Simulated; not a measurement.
# MnNi3: the effect of fixed moment

MnNi3:

```
Ni Mn
1.0
     3.59300    0.00000    0.00000
     0.00000    3.59300    0.00000
     0.00000    0.00000    3.59300
Ni Mn
3 1
Direct
  0.50000 0.50000 0.00000
  0.50000 0.00000 0.50000
  0.00000 0.50000 0.50000
  0.00000 0.00000 0.00000
```

Alike in all runs:

```yaml
Program: an electronic-structure code
Task: single point
Functional: PBEsol
Potentials_or_basis: built-in PAW
Cutoff: "420 eV (not typed: the program's choice for these potentials)"
k_mesh: 6 × 6 × 6
Occupations: fermi-dirac, width 0.05 eV
```

```tsv
fixed moment	spin	starting moments	energy over the lowest run (meV/atom)	pressure (GPa)
0	collinear spin, program default start	-	270.5	-22.1
1.8	collinear spin, ferromagnetic start	[0.2571428571, 0.2571428571, 0.2571428571, 1.0285714286] μB	148.8	-17.6
3.5	collinear spin, ferromagnetic start	[0.5, 0.5, 0.5, 2.0] μB	21.1	-14.6
5.2	collinear spin, ferromagnetic start	[0.7428571429, 0.7428571429, 0.7428571429, 2.9714285714] μB	0.0	-11.8
7	collinear spin, ferromagnetic start	[1.0, 1.0, 1.0, 4.0] μB	167.6	-4.1
8.8	collinear spin, ferromagnetic start	[1.2571428571, 1.2571428571, 1.2571428571, 5.0285714286] μB	700.0	7.9
10.5	collinear spin, ferromagnetic start	[1.5, 1.5, 1.5, 6.0] μB	?	?
14	collinear spin, ferromagnetic start	[2.0, 2.0, 2.0, 8.0] μB	4835.7	71.2
```

**Question.** What does the run with fixed moment 10.5 give?

**Answer.** Energy over the lowest run 1605.9 meV/atom; pressure 23.0 GPa.

Worked out: A parabola through the other rows of the energy over the lowest run, of slope 639 meV/atom per unit of fixed moment there, gives 1915.2 meV/atom, against the run's 1605.9. A parabola through the other rows of the pressure, of slope 10.4 GPa per unit of fixed moment there, gives 26.6 GPa, against the run's 23.0.

Caveats: the total moment is fixed, so each spin has its own Fermi level; the PAW data sets come from PBE, with cores solved anew for the run's functional, which leaves a small shift of forces and pressure; the thresholds are loose for stress; the pressure on the cell as given is tens of GPa (some runs).

Run times: 8 timed runs behind this (PBEsol single point; inputs of 4 atoms) needed 2.5 to 6.5 s of wall time each (median 4 s), on 2 threads of Arm Neoverse V2. Launch command: `dft run input.yaml --threads 2 --pin off --max-ram 5632MiB --backend cpu --events-out ev --progress --plain --runs-dir out`. The hosts were shared, and the program was a development build.
